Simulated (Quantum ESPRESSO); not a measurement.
Input of a Quantum ESPRESSO 7.5 run:

The input pw.in:

```
&CONTROL
  calculation = 'scf'
  prefix = 'pwscf'
  outdir = './tmp'
  pseudo_dir = './pseudo'
  tprnfor = .true.
  tstress = .true.
  disk_io = 'nowf'
/
&SYSTEM
  ibrav = 0
  nat = 3
  ntyp = 2
  ecutwfc = 55
  ecutrho = 440
  nbnd = 19
  occupations = 'smearing'
  smearing = 'fd'
  degauss = 0.00367493
/
&ELECTRONS
  conv_thr = 6d-10
  electron_maxstep = 120
  mixing_beta = 0.5
/
ATOMIC_SPECIES
Cu    63.5460 Cu.paw.z_11.ld1.psl.v1.0.0-low.upf
F     18.9984 f_pbe_v1.4.uspp.F.UPF
CELL_PARAMETERS angstrom
  -1.5136804800    1.6059766100    6.4576698800
   1.8097039800   -2.4178813500    6.8042192500
   1.4972928700    2.4014937500   -6.7116259300
ATOMIC_POSITIONS crystal
Cu     0.1513033300    0.0275261700    0.1294103700
F      0.4565480700    0.9115457500    0.4702739900
F      0.8921486000    0.5609280900    0.4003156400
K_POINTS automatic
7 8 10 0 0 0
```

Potentials or basis: SSSP 1.3 efficiency PBE.

The run is started by

```console
$ OMP_NUM_THREADS=1 pw.x -in pw.in > pw.out
```

Problem. Estimate the largest force.

Solution. 2.494 eV/Å.

Problem. Estimate the band gap on the k mesh.

Solution. None (metal or under the smearing width).

Problem. What does it give for the pressure?

Solution. -1.4 GPa.

Forces in eV/Å, atoms in the order of the input:
```
Cu   0.680  0.132 -1.589
F    0.772 -1.884  0.566
F   -1.451  1.752  1.023
```

Caveat: an odd number of electrons without spin polarisation forces a metal; a magnetic or distorted state may lie lower; the run has no spin polarisation; semilocal functionals often make such compounds metallic where correlation or magnetic order opens a gap, which also shifts bond lengths. With open d or f shells a metallic result of PBE can be an artefact of self-interaction; +U or a hybrid may open a gap.

The PBE single point behind this (3 atoms in its input) needed 17 min of wall time on one thread of Intel Xeon Platinum 8488C (Sapphire Rapids). The host was shared, so the time is rough.
